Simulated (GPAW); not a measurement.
The system is KFeF3.

```
Fe K F
1.0
     4.11980    0.00000    0.00000
     0.00000    4.11980    0.00000
     0.00000    0.00000    4.11980
Fe K F
1 1 3
Direct
  0.00000 0.00000 0.00000
  0.50000 0.50000 0.50000
  0.00000 0.00000 0.50000
  0.00000 0.50000 0.00000
  0.50000 0.00000 0.00000
```

- Program: GPAW 26.7.0
- Task: relaxation of cell and atoms
- Functional: BLYP
- Potentials or basis: PAW data sets generated in the run's folder for this functional
- Cutoff: 800 eV
- Basis: pw
- k mesh: 5 × 5 × 5
- Occupations: fermi-dirac, width 0.05 eV
- Spin: collinear spin, ferromagnetic start
- Starting moments: [3.0, 0.0, 0.0, 0.0, 0.0] μB

At the start: pressure 2.7 GPa; volume 13.98 Å³/atom.

Problem. How do energy, volume and symmetry change on relaxing?

Solution. Over 3 steps the energy falls by 8.7 meV/atom and the volume is 14.46 Å³/atom (+3.4 %); space group Pm-3m (No. 221, to 0.05 Å); moment 4.00 μB per cell.

Step by step:
```tsv
step	energy change (eV)	largest force (eV/Å)	pressure (GPa)	volume (Å³)
1	0.0000	0.0000	2.66	69.92
2	-0.0040	0.0000	2.50	70.06
3	-0.0437	0.0000	0.11	72.30
```

Final structure:
```
Fe K F
1.0
     4.16584    0.00000    0.00000
     0.00000    4.16584    0.00000
     0.00000    0.00000    4.16584
Fe K F
1 1 3
Cartesian
  0.0000 0.0000 0.0000
  2.0829 2.0829 2.0829
  0.0000 0.0000 2.0829
  0.0000 2.0829 0.0000
  2.0829 0.0000 0.0000
```

Caveat: each step starts from the last one's moments, so a moment once lost doesn't come back; the real-space grid changes only in steps as the cell moves; a cell with one magnetic atom can't hold antiferromagnetic order, which such compounds often take.

The BLYP cell relaxation behind this (5 atoms in its input) needed 2.5 min (wall time) on one thread of Arm Neoverse V1. The host was shared with other jobs, which can slow a run.
